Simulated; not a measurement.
SCF convergence of GePt3 against the length of the Broyden history

The calculation used DFT PBE, scalar-relativistic, plane waves, PAW.

```cif
data_structure
_symmetry_space_group_name_H-M 'P 1'
_symmetry_Int_Tables_number 1
_cell_length_a 5.5349
_cell_length_b 5.5349
_cell_length_c 5.5883
_cell_angle_alpha 119.640
_cell_angle_beta 119.640
_cell_angle_gamma 89.960
_cell_volume 122.40
loop_
_atom_site_label
_atom_site_type_symbol
_atom_site_fract_x
_atom_site_fract_y
_atom_site_fract_z
_atom_site_occupancy
Ge1 Ge 0.25129 0.25129 0.50012 1
Ge2 Ge 0.74871 0.74871 0.49988 1
Pt1 Pt 0.25080 0.74920 0.50000 1
Pt2 Pt 0.74920 0.25080 0.50000 1
Pt3 Pt 0.69280 0.69280 0.00227 1
Pt4 Pt 0.30720 0.30720 0.99773 1
Pt5 Pt 0.80842 0.19158 0.00000 1
Pt6 Pt 0.19158 0.80842 0.00000 1
```

```json
{"plane-wave cutoff": "420 eV", "Γ-centred k-mesh": "8×8×10", "occupation rule": "Gaussian smearing, 0.1 eV", "spin treatment": "unpolarised"}
```

Each run starts from superposed atomic densities and uses Broyden mixing with its automatic preconditioner, at most 120 iterations and the default threshold on the density residual; only the length of the Broyden history differs.

```csv
length of the Broyden history,iterations,converged,"density residual (eV) at iterations 1, 3, 5"
1,12,yes,7 0.087 0.0011
2,11,yes,7 0.087 0.0011
3,10,yes,7 0.087 0.0012
8,9,yes,7 0.087 0.0012
```

Cost: 4 runs of about 14 core-minutes in all, on Intel Xeon Processor @ 2.50GHz (Skylake/Cascade Lake) (shared hosts).